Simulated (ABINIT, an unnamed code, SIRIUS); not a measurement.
NbRu: 3 runs at one level of theory

```
CELL_PARAMETERS angstrom
3.00000 0.00000 0.00000
0.00000 3.00000 0.00000
0.00000 0.00000 3.38000
ATOMIC_POSITIONS crystal
Ru 0.50000 0.50000 0.50000
Nb 0.00000 0.00000 0.00000
```

Alike in all runs: task single point; functional PBEsol; k mesh 9 × 9 × 8; occupations fermi-dirac, width 0.05 eV; no spin polarisation; no spin-orbit coupling. Pressure is positive in compression and, in plane waves, holds the error of the finite cutoff.

| program and potentials | plane-wave cutoff (eV) | notes | pressure (GPa) |
| --- | --- | --- | --- |
| unnamed code, all-electron LAPW, scalar-relativistic | - | - | 4.61 |
| ABINIT, PseudoDojo NC SR PBEsol v0.4.1 standard | 1143 | - | 4.92 |
| SIRIUS, PseudoDojo 0.4.1 PBEsol standard (scalar relativistic) | 1152 | - | 4.92 |

The pressure spans 4.61 (unnamed code, all-electron LAPW, scalar-relativistic) to 4.92 GPa (SIRIUS, PseudoDojo 0.4.1 PBEsol standard (scalar relativistic)), with all-electron results at 4.61.

The functional is the same throughout but for its coding, so the spread measures potentials, basis and numerics; runs on potential files found faulty are left out.

Wall-clock times with 2 atoms in the input: PBEsol single point in the unnamed code, 19 s on one thread of Arm Neoverse V2. The hosts were shared, and the unnamed code was a development build.
